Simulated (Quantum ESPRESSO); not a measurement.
**PtAu: equation of state with LDA**

The system is PtAu.

```
Au Pt
1.0
     2.79914    0.00000    0.00000
    -1.39957    2.42412    0.00000
     0.00000    0.00000    4.83734
Au Pt
1 1
Direct
  0.00000 0.00000 0.50000
  0.66667 0.33333 0.00000
```

The cell comes from a database or a generator and needn't be the stable form of this composition.

| Item | Value |
| --- | --- |
| Program | Quantum ESPRESSO 7.5 |
| Task | equation of state |
| Functional | LDA |
| Potentials or basis | GBRV 1.5 LDA |
| Cutoff | 612 eV |
| Density cutoff | 4898 eV |
| k mesh | 11 × 11 × 6 |
| Occupations | fermi-dirac, width 0.05 eV |
| Spin | no spin polarisation |

```
Equilibrium volume                        : 15.66 Å³/atom
Bulk modulus at fixed shape and positions : 247 GPa
Pressure derivative of the bulk modulus   : 5.5
```

Energy against volume, from the lowest point:
```csv
volume (Å³/atom),energy (meV/atom)
15.427,2.18
15.755,0.00
16.084,7.97
16.412,24.84
16.740,49.44
17.068,80.74
17.396,117.88
```

All runs of the series together: 62 s on 2 threads of AMD EPYC 9R45 96-Core Processor (Zen 5), with other jobs on the host.

Caveat: the cell was scaled at fixed shape and fractional positions, which overstates the stiffness of a crystal with free parameters, most of all of layers and chains. Spin-orbit coupling is left out, which matters for the levels of Au, Pt.
